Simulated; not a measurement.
## Al3Pd under changes of volume

One of the cells (15.371 Å³/atom); the others are scaled copies at fixed shape and fractional positions:

```xyz
4
Lattice="3.9469 0.0000 0.0000 0.0000 3.9469 0.0000 0.0000 0.0000 3.9469" Properties=species:S:1:pos:R:3 pbc="T T T"
Pd    0.0000    0.0000    0.0000
Al    1.9735    1.9735    0.0000
Al    1.9735    0.0000    1.9735
Al    0.0000    1.9735    1.9735
```

The cell comes from a database or a generator and needn't be the stable form of this composition.

```yaml
Program: an electronic-structure code
Functional: LDA
Potentials_or_basis: built-in PAW
Cutoff: "420 eV (not typed: the program's choice for these potentials)"
k_mesh: 7 × 7 × 7
Occupations: fermi-dirac, width 0.05 eV
Spin: no spin polarisation
```

| volume (Å³/atom) | energy over the lowest point (meV/atom) | pressure (GPa) |
| --- | --- | --- |
| 14.449 | 2.01 | 2.4 |
| 14.756 | 0.00 | -0.3 |
| 15.064 | 2.91 | -2.7 |
| 15.371 | 10.19 | -4.8 |
| 15.679 | 21.36 | -6.7 |
| 15.986 | 35.96 | -8.4 |
| 16.294 | ? | ? |

Task: What does the run at 16.294 Å³/atom give?

Result: Energy over the lowest point 53.60 meV/atom; pressure -9.9 GPa.

Worked out: A Birch-Murnaghan fit of order 3 (a polynomial in V^(-2/3)) to the other rows has its minimum at 14.72 Å³/atom with B0 = V·E''(V) = 124 GPa and B' = 4.7. It gives 53.67 meV/atom at 16.294 Å³/atom, against the run's 53.60, and -dE/dV = -10.0 GPa, against -9.9.

Energies are extrapolated to zero smearing.

Caveats: the PAW data sets come from PBE, with cores solved anew for the run's functional, which leaves a small shift of forces and pressure.

Timing: 7 timed runs behind this (LDA single point; inputs of 4 atoms) took 0.94 to 1.2 s of wall time each (median 1 s), on 2 threads of Arm Neoverse V1. Launch command: `dft run input.yaml --threads 2 --pin off --max-ram 5632MiB --backend cpu --events-out ev --progress --plain --runs-dir out`. The hosts were shared, so the times are rough. The program was a development build.
